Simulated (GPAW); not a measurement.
Runs of GPAW 26.7.0 on NaI. The structure is cubic, space group Fm-3m (No. 225). The conventional cell has a = 6.473 Å, b = 6.473 Å, c = 6.473 Å, α = 90.00°, β = 90.00°, γ = 90.00°. I (site symmetry m-3m) has 6 Na at 3.24 Å as nearest neighbours. Na (site symmetry m-3m) has 6 I at 3.24 Å as nearest neighbours. 

| task | level | potentials or basis | cell | optimizer | fmax | max steps | target pressure | convergence | gap on the mesh (eV) | pressure (GPa) |
| --- | --- | --- | --- | --- | --- | --- | --- | --- | --- | --- |
| relaxation of cell and atoms | PBEsol | PAW data sets generated in the run's folder for this functional, pw | relaxed to 10 GPa | BFGS | 0.02 eV/Å | 60 | 10 GPa | density=1e-05 forces=0.0001 | 4.65 | 10.0 |
| relaxation of cell and atoms | PBEsol | PAW data sets generated in the run's folder for this functional, pw | relaxed to 5 GPa | BFGS | 0.02 eV/Å | 60 | 5 GPa | density=1e-05 forces=0.0001 | 4.21 | 5.0 |
| relaxation of cell and atoms | PBEsol | PAW data sets generated in the run's folder for this functional, pw | relaxed to 2 GPa | BFGS | 0.02 eV/Å | 60 | 2 GPa | density=1e-05 forces=0.0001 | (a) | 1.9 |
| relaxation of cell and atoms | PBEsol | PAW data sets generated in the run's folder for this functional, pw | relaxed | BFGS | 0.02 eV/Å | 60 | - | density=1e-05 forces=0.0001 | 3.61 | 0.0 |
| relaxation of cell and atoms | PBEsol | PAW data sets generated in the run's folder for this functional, pw | relaxed to 20 GPa | BFGS | 0.02 eV/Å | 60 | 20 GPa | density=1e-05 forces=0.0001 | (c) | 19.9 |
| relaxation of cell and atoms | PBEsol | PAW data sets generated in the run's folder for this functional, pw | relaxed to 30 GPa | BFGS | 0.02 eV/Å | 60 | 30 GPa | density=1e-05 forces=0.0001 | (b) | 30.0 |
| band structure | PBE | GPAW PAW data sets (gpaw-data 1.2.1), pw | as given | - | - | - | - | - | 3.66 | 0.4 |

Alike in all rows: no spin polarisation; k mesh 7 × 7 × 7; cutoff (eV) 800; smearing fermi-dirac 0.05 eV.

Problem. Fill in the values left out.

Solution. (a) 3.87; (b) 3.73; (c) 4.16.

Caveats: spin-orbit coupling is left out, which moves the levels of the heavy elements; the real-space grid changes only in steps as the cell moves (some runs); an odd mesh through Γ misses points on the zone boundary, where band edges often lie (some runs).

A k mesh can miss the band edges, and the runs leave out spin-orbit coupling on I.

Wall-clock times with 2 atoms in the input: PBEsol cell relaxation (6 runs), 42 to 68 s each; PBE band structure, 83 s. They ran on one thread of Arm Neoverse V2. Each time covers all that its run computed. The hosts were shared, so the times are rough.
